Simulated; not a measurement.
The system is Nb2O5.

```
Nb O
1.0
     3.09110   -2.62631    0.00000
     3.09110    2.62631    0.00000
    -2.80016    0.00000    5.13074
Nb O
2 5
Direct
  0.15030 0.22909 0.29506
  0.77091 0.84970 0.70494
  0.36268 0.79107 0.35373
  0.76211 0.88408 0.03605
  0.11592 0.23789 0.96395
  0.20893 0.63732 0.64627
  0.71714 0.28286 0.50000
```

The cell comes from a database or a generator and needn't be the stable form of this composition.

- Program: an electronic-structure code
- Task: relaxation of cell and atoms
- Functional: BLYP
- Potentials or basis: built-in PAW
- Cutoff: 420 eV (not typed: the program's choice for these potentials)
- k mesh: 5 × 5 × 4
- Occupations: fermi-dirac, width 0.05 eV
- Spin: no spin polarisation

At the start: volume 11.90 Å³/atom.

Question: Where does the relaxation end?

Answer: It ends after 36 steps and the volume is 19.02 Å³/atom (+59.9 %); space group C2/m (No. 12, to 0.05 Å).

Step by step:
| step | energy change (eV) | largest force (eV/Å) | volume (Å³) |
| --- | --- | --- | --- |
| 1 | 0.0000 | 0.4202 | 83.30 |
| 2 | -0.0167 | 0.3293 | 85.78 |
| 3 | -0.0485 | 0.6885 | 86.16 |
| 4 | -0.0915 | 0.4707 | 88.26 |
| 5 | -0.1574 | 0.3125 | 93.55 |
| 6 | -0.2644 | 0.6584 | 98.65 |
| 7 | -0.3533 | 0.7531 | 101.73 |
| 8 | -0.4545 | 0.5408 | 101.79 |
| 9 | -0.5128 | 0.4649 | 103.56 |
| 10 | -0.5504 | 0.4591 | 106.20 |
| 11 | -0.6309 | 0.3233 | 106.48 |
| 12 | -0.7013 | 0.2378 | 106.32 |
| 13 | -0.7487 | 0.3523 | 103.29 |
| 14 | -0.7538 | 0.0703 | 103.59 |
| 15 | -0.7563 | 0.0143 | 103.82 |
| 16 | -0.7562 | 0.0072 | 103.86 |
| 17 | -1.4272 | 0.0186 | 103.86 |
| 18 | -1.7038 | 0.2953 | 110.44 |
| 19 | -1.8908 | 0.2479 | 114.70 |
| 20 | -1.9233 | 0.4694 | 121.76 |
| 21 | -1.9369 | 0.1408 | 121.73 |
| 22 | -1.9464 | 0.0328 | 120.79 |
| 23 | -1.9464 | 0.0096 | 120.81 |
| 24 | -2.2125 | 0.0218 | 120.81 |
| 25 | -2.3340 | 0.0857 | 126.01 |
| 26 | -2.3824 | 0.3349 | 132.90 |
| 27 | -2.4128 | 0.1233 | 133.46 |
| 28 | -2.4137 | 0.0235 | 133.49 |
| 29 | -2.4139 | 0.0029 | 133.48 |
| 30 | -2.5502 | 0.0133 | 133.48 |
| 31 | -2.5670 | 0.2207 | 133.08 |
| 32 | -2.5728 | 0.0241 | 133.40 |
| 33 | -2.5727 | 0.0067 | 133.44 |
| 34 | -2.5770 | 0.0061 | 133.44 |
| 35 | -2.5788 | 0.0097 | 133.17 |
| 36 | -2.5782 | 0.0095 | 133.17 |

Final structure:
```xyz
7
Lattice="4.5689 -3.3642 -0.0061 4.5689 3.3642 -0.0061 -4.1491 0.0000 4.3375" Properties=species:S:1:pos:R:3 pbc="T T T"
Nb    0.7267   -0.0846    1.3826
Nb    4.2620   -0.0846    2.9426
O     4.7788    1.5975    2.1596
O     7.9333   -0.0846    0.3764
O    -2.9445   -0.0846    3.9489
O     0.2099    1.5975    2.1657
O     2.4944   -0.0846    2.1626
```

Caveat: the volume moved by over 15 %; the plane-wave basis is chosen anew once the cell has moved, so the energies of steps on either side of that aren't comparable; the pressure holds a Pulay correction of +0.5 GPa for the finite cutoff; the PAW data sets come from PBE, with cores solved anew for the run's functional, which leaves a small shift of forces and pressure.

Run time: the BLYP cell relaxation behind this (7 atoms in its input) took 2 min of wall time on 4 threads of Arm Neoverse V2, with a peak memory of 0.5 GiB. The command was `dft run input.yaml --threads 4 --pin off --max-ram 11264MiB --backend cpu --events-out ev --progress --plain --runs-dir out`. The host was shared, and the program was a development build.
